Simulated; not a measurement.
## Calculated field gradients at the nuclei for K₃LuSi₂O₇

The cell is a structure deposited in the COD whose atoms were relaxed with PBE, the cell held.

```xyz
26
Lattice="5.7116 0.0000 0.0000 -2.8558 4.9464 0.0000 0.0000 0.0000 13.8883" Properties=species:S:1:pos:R:3 pbc="T T T"
K     0.0000    0.0000    3.4721
K     0.0000    0.0000   10.4162
K     0.0000    3.2976    1.2865
K     2.8558    1.6488    8.2307
K     0.0000    3.2976    5.6576
K     2.8558    1.6488   12.6018
Lu    0.0000    0.0000    0.0000
Lu    0.0000    0.0000    6.9441
Si    2.8558    1.6488    1.8233
Si    0.0000    3.2976    8.7675
Si    2.8558    1.6488    5.1208
Si    0.0000    3.2976   12.0650
O     1.5159    0.8752    1.3264
O     0.0000    1.7504    8.2706
O     4.1957    0.8752    1.3264
O     1.3399    4.0712    8.2706
O     2.8558    3.1960    1.3264
O    -1.3399    4.0712    8.2706
O     2.8558    3.1960    5.6177
O     1.3399    4.0712   12.5619
O     4.1957    0.8752    5.6177
O     0.0000    1.7504   12.5619
O     1.5159    0.8752    5.6177
O    -1.3399    4.0712   12.5619
O     2.8558    1.6488    3.4721
O     0.0000    3.2976   10.4162
```

Atom numbers follow the list; atoms alike are taken as one site, whose name carries the number of the first.

Computed with an electronic-structure code: DFT, PBE, plane waves and PAW, scalar-relativistic, 420 eV cutoff, Γ-centred 5×5×2 k-points, Fermi–Dirac smearing 0.02 eV.

V_zz is the principal component of the electric field gradient with the largest magnitude, η = (V_xx − V_yy)/V_zz and C_Q = eQV_zz/h. Directions are in the Cartesian axes of the cell vectors above, for the atom listed; none is given where the gradient is under 0.02 or η is above 0.95.

**Question.** Give the quadrupolar parameters of the distinct sites.

**Answer.** 

| site | first atom | first shell | V_zz (10²¹ V/m²) | η | direction of V_zz (x, y, z) |
| --- | --- | --- | --- | --- | --- |
| K1 | 1 | 9 O at 2.77–3.30 Å | -3.95 | 0.00 | 0.00 0.00 1.00 |
| K3 | 3 | 9 O at 2.86–3.04 Å | 4.17 | 0.00 | 0.00 0.00 1.00 |
| Lu | 7 | 6 O at 2.20 Å | -3.28 | 0.00 | 0.00 0.00 1.00 |
| Si | 9 | 4 O at 1.63–1.65 Å | 2.49 | 0.00 | 0.00 0.00 1.00 |
| O13 | 13 | 1 Si at 1.63 Å, 1 Lu at 2.20 Å, angle 161°; also 4 K at 2.77–3.04 Å | 4.65 | 0.05 | 0.81 0.47 0.36 |
| O25 | 25 | 2 Si at 1.65 Å, angle 180°; also 3 K at 3.30 Å | 8.88 | 0.00 | 0.00 0.00 1.00 |

An axis of threefold or higher order runs through K1, K3, Lu, Si and O25, so V_zz lies along it and η is zero. At O13 V_zz points along the shorter of its two bonds, to Si (within 4°).

At this cell the principal stresses reach 5 GPa in size with PBE, which can matter for small gradients. Without spin–orbit coupling the gradients at and beside Lu can be off by some per cent, at some sites by more.

The run behind this (26 atoms in its input) took 3.1 min of wall time on one thread of Arm Neoverse V2. The command was `dft run input.yaml --threads 1 --pin off --max-ram 3072MiB --backend cpu --events-out ev --progress --plain --runs-dir out`. The host was shared, and the program was a development build.
